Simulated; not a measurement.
The system is YbP.

```
Yb P
1.0
     0.00000    2.77575    2.77575
     2.77575    0.00000    2.77575
     2.77575    2.77575    0.00000
Yb P
1 1
Direct
  0.50000 0.50000 0.50000
  0.00000 0.00000 0.00000
```

Base run:

* Program: an electronic-structure code
* Functional: PBEsol
* Potentials or basis: all-electron LAPW, scalar-relativistic
* Cutoff: 241 eV
* Density cutoff: 964 eV
* Basis error allowed: 0.001 eV/atom
* k mesh: 8 × 8 × 8
* Occupations: fermi-dirac, width 0.05 eV
* Spin: collinear spin, ferromagnetic start
* Starting moments: [1.0, 0.0] μB
* Hubbard terms: Yb f U = 8 eV

Its results: band gap on the k mesh none (metal or under the smearing width); pressure 3.2 GPa; net moment 0.00 μB per cell.

Question: The run is repeated on the same cell with these changes: hubbard terms from Yb f U = 8 eV to Yb f U = 6 eV. What comes out?

Answer: Band gap on the k mesh none (metal or under the smearing width); pressure 2.1 GPa; net moment 0.00 μB per cell.

Caveats: the magnetic state may not be the lowest; an open f shell can end in a state above the lowest; U is the effective U less J, on atomic orbitals that reach past the spheres; spin-orbit coupling is left out, which moves the levels of the heavy elements.

Not every run made on this cell is shown here.

Of two timed runs behind this (inputs of 2 atoms), the shorter needed 79 s of wall time and the longer 81 s, on 2 threads of Intel Xeon Platinum 8488C (Sapphire Rapids). Launch command: `dft run input.yaml --threads 2 --pin off --max-ram 6144MiB --backend cpu --events-out ev --progress --plain --runs-dir out`. The hosts were shared, and the program was a development build.
